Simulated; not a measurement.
The cell is COD entry 9008816, as deposited and not checked against the literature; nothing was relaxed. The listed cell was then made from it by scaling, straining or moving an atom.

An input for LiHg: DFT, PBEsol, PAW with the program's default frozen-core files, scalar-relativistic. The PAW files were made with PBE; their cores are remade for this functional.

Command: `dft run input.yaml --threads 1 --pin off --max-ram 3072MiB --backend cpu --events-out ev --progress --plain --runs-dir out` The run took 7.5 s on 1 thread of Intel(R) Xeon(R) Platinum 8488C (Sapphire Rapids), on a shared host, peak memory 0.49 GiB.

```yaml
crystal:
  lattice:
    - [3.31987, 0.0, 0.0]
    - [0.0, 3.31987, 0.0]
    - [0.0, 0.0, 3.287]
  atoms:
    - { symbol: Li, position: [0.0, 0.0, 0.0] }
    - { symbol: Hg, position: [0.5, 0.5, 0.5] }
kpoints:
  mp_grid: { grid: [12, 12, 12] }
scf:
  occupations: { method: fermi_dirac, width: 0.05 }
hamiltonian:
  xc: pbesol
  pseudopotentials: { kind: paw }
output:
  forces: true
  stress: true
  eigenvalues: true
  efg: { contact_densities: true }
  write_density: true
  write_potential: true
  elf: true
  volumetric_format: npy
```

Set-up and iterations as logged by the program (the results part is left out, to be predicted):

```
Engine: dft
Pseudopotentials: kind: paw
Pseudopotential: Li, paw, valence charge 3, recommended cutoff 420 eV (normal)
Pseudopotential: Hg, paw, valence charge 20, recommended cutoff 420 eV (normal)
Functional definition: PBEsol
  exchange = pbesol_x
  correlation = pbesol_c
Crystal: 2 atoms, lattice volume = 36.228 Å³
Basis set: ecut = 420 eV, 739 PW (Γ), exchange–correlation on 48×48×48 points (8 copies of the dense FFT grid, shifted against one another)
Bands: 16, of which v1, the nominal top of the filled ones, is band 12 counted from 1 (11 counted from 0)
Symmetry: 16 space group operations
Space group: P4/mmm (ITA 123), of the structure as read, at distance tolerance 3.3e-5 Å
k-points: 196 of 1728
Non-local potential: Li, projectors of the file, l = 0: 3, l = 1: 2, l = 2: 1
Non-local potential: Hg, projectors of the file, l = 0: 3, l = 1: 2, l = 2: 2, l = 3: 1
PAW form: soft (Blöchl's): semilocal exchange-correlation on the pseudo side does not see the compensation charge
PAW frozen core: Hg, regenerated for the run's functional, and the local potential with it (the file was generated under x = pbe(κ = 0.804, μ = 0.2195149727645171), c = pbe(β = 0.06672455060314922))
PAW one-centre angular grid: Li, 110 points (default); XC on 64 Gauss nodes
PAW one-centre angular grid: Hg, 590 points (default); XC on 64 Gauss nodes
Initial density: superposition of atomic densities (neutral atoms: chi_scale 0, normalization atom), corrected by the library's trained network
Initial wavefunctions: pseudopotential atomic-orbital guess
Functional: x = pbesol(κ = 0.804, μ = 0.12345679012345678), c = pbesol(β = 0.046)
SCF iter   1: F=—  HF=-13871.849774 eV  |F-HF|=—  |Δ(HF+E_count)|=         —  Δρ=3.14e-3  dr2=3.53e-3  ethr=1.77e-3  ⟨swp⟩=5.9  Hψ=14813  notcnv=0
SCF iter   2: F=—  HF=-13871.848646 eV  |F-HF|=—  |Δ(HF+E_count)|=   1.13e-3  Δρ=1.35e-3  dr2=6.11e-4  ethr=1.53e-5  ⟨swp⟩=2.2  Hψ=6215  notcnv=0  defer=2
SCF iter   3: F=—  HF=-13871.848298 eV  |F-HF|=—  |Δ(HF+E_count)|=   3.48e-4  Δρ=2.08e-4  dr2=1.30e-5  ethr=2.66e-6  ⟨swp⟩=2.0  Hψ=4259  notcnv=0  defer=2
SCF iter   4: F=—  HF=-13871.848299 eV  |F-HF|=—  |Δ(HF+E_count)|=   7.81e-7  Δρ=1.11e-4  dr2=4.64e-6  ethr=5.67e-8  ⟨swp⟩=2.0  Hψ=4277  notcnv=0  defer=2
iter 5 did not close the SCF: its close was put off for the readings that it lacked (scf_convergence_deferred on its scf_iter line)
SCF iter   5: F=-13871.848298 eV  HF=-13871.848298 eV  |F-HF|=1.37e-8  |Δ(HF+E_count)|=   1.30e-6  Δρ=1.26e-5  dr2=4.81e-8  ethr=2.02e-8  ⟨swp⟩=2.2  Hψ=4615  notcnv=0  defer=2
SCF iter   6: F=-13871.848298 eV  HF=-13871.848298 eV  |F-HF|=1.13e-9  |Δ(HF+E_count)|=   3.38e-9  Δρ=1.60e-6  dr2=1.31e-9  ethr=2.09e-10  ⟨swp⟩=5.6  Hψ=16449  notcnv=0
```

Problem. What pressure will this run report?

Solution. -1.66 GPa (positive in compression).
